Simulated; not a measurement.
CrB₂: checking dH/dP = V

Computed with DFT PBEsol, scalar-relativistic, plane waves, PAW. Settings: 420 eV cutoff, 18×18×14 k-mesh, Gaussian smearing of 0.10 eV, collinear spin.

Reference structure (relaxed):

```
Cr B
1.0
     2.95895    0.00000    0.00000
    -1.47947    2.56252    0.00000
     0.00000    0.00000    2.91592
Cr B
1 2
Direct
  0.00000 0.00000 0.00000
  0.33333 0.66667 0.50000
  0.66667 0.33333 0.50000
```

Cell and atoms were relaxed at each target pressure within the start's symmetry (P6/mmm), at zero temperature; other phases can be more stable under pressure. H = E + PV with P the target; E is the free energy at the smearing used, whose derivative the pressure is, per atom and counted from zero pressure. The mesh named is that at zero pressure; some other pressures ran on another.

Starting moments were lost in some runs.

| P (GPa) | V (Å³/atom) | E − E0 (meV) | H − H0 (meV) |
| --- | --- | --- | --- |
| 0 | 7.370 | 0.0 | 0.0 |
| 3 | 7.276 | 0.9 | 137.1 |
| 8 | 7.151 | 5.0 | 362.1 |
| 15 | 7.000 | 15.7 | 671.1 |
| 30 | 6.736 | 52.4 | 1313.7 |
| 60 | 6.322 | 167.0 | 2534.7 |

Thermodynamics gives dH/dP = V along a relaxed path. Integrate V over P by the trapezoid rule and compare with the computed enthalpies.

With 1 eV/Å³ = 160.22 GPa, each step adds the mean volume times ΔP / 160.22:
| P (GPa) | ∫V dP (meV) | H − H0 (meV) | difference (meV) |
| --- | --- | --- | --- |
| 3 | 137.1 | 137.1 | 0.0 |
| 8 | 362.2 | 362.1 | 0.1 |
| 15 | 671.4 | 671.1 | 0.3 |
| 30 | 1314.4 | 1313.7 | 0.7 |
| 60 | 2536.9 | 2534.7 | 2.2 |

V(P) curves upward, so the trapezoid rule runs high; integrating a smooth curve through the same points (P as a polynomial of degree 4 in ln V) puts that excess at about 2.5 meV at 60 GPa, against the 2.2 meV found.

At 60 GPa, how much of the enthalpy change is stored energy and how much is the PV term?

E rises by 167 meV/atom and PV is 60 × 6.322 / 160.22 = 2368 meV/atom, so PV makes 93 % of ΔH. So between rival structures at high pressure a small difference in volume can outweigh the difference in energy: 1 % of this volume is worth 23.7 meV/atom at this pressure.

What bulk modulus do the lowest pressures give, and how is the compression shared among the axes?

From the pressures that the runs reached, -3.02 GPa (7.490 Å³) and 3.03 GPa (7.276 Å³), B = −ΔP/Δln V = 6.05 / 0.0290 = 209 GPa, a mean over that range. The linear compressibilities −Δln(length)/ΔP are -0.08 along a, -0.08 along b, 4.95 along c (in TPa⁻¹). With fixed angles they add up to 1/B: 4.79 against 4.79. Softest: c, at 103 % of the volume change per axis, while a negative value marks an axis that lengthens under pressure.

Time and hardware: 7 of the runs behind this (inputs of 3 atoms) needed 72 s to 3.2 min of wall time each (median 82 s), on one thread of Arm Neoverse V2 or Intel Xeon at 2.5 GHz (Skylake/Cascade Lake). For example: PBEsol cell relaxation, 3.2 min. Launch command: `dft run input.yaml --threads 1 --pin off --max-ram 2560MiB --backend cpu --events-out ev --progress --plain --runs-dir out`. The hosts were shared, and the program was a development build.
